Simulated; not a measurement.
## Choice of functional: Be

```
Be
1.0
    -1.25312    1.25312    1.25312
     1.25312   -1.25312    1.25312
     1.25312    1.25312   -1.25312
Be
1
Direct
  0.00000 0.00000 0.00000
```

The cell is the one relaxed in the Materials Project (mp-20), not relaxed further here; entries there can be hypothetical.

One fixed cell is solved with several functionals by all-electron LAPW, scalar-relativistically. A positive pressure means that the functional wants a larger cell.

Settings: a Γ-centred 23×23×23 k mesh, Fermi–Dirac smearing of 0.03 eV, basis error target 0.25 meV/atom, no spin polarisation.

```
setting  P (GPa)  lowest level at Γ above −25 eV, from the valence-band top or, without a gap, the Fermi level (eV)
    PBE    -0.90                                                                                             -12.28
    LDA    -6.65                                                                                                  ?
 PBEsol    -2.07                                                                                             -12.25
 r²SCAN        ?                                                                                             -13.21
```

(1) Fill in "lowest level at Γ above −25 eV, from the valence-band top or, without a gap, the Fermi level (eV)" for the row "LDA".

(2) Fill in "P (GPa)" for the row "r²SCAN".

## Answers

(1) -12.12.

(2) -0.84.

Time and hardware: 4 timed runs behind this took 5.7 to 6.4 s of wall time each, on one thread of Arm Neoverse V2 (where recorded). Some hosts were shared, so the times are rough. The program was a development build.
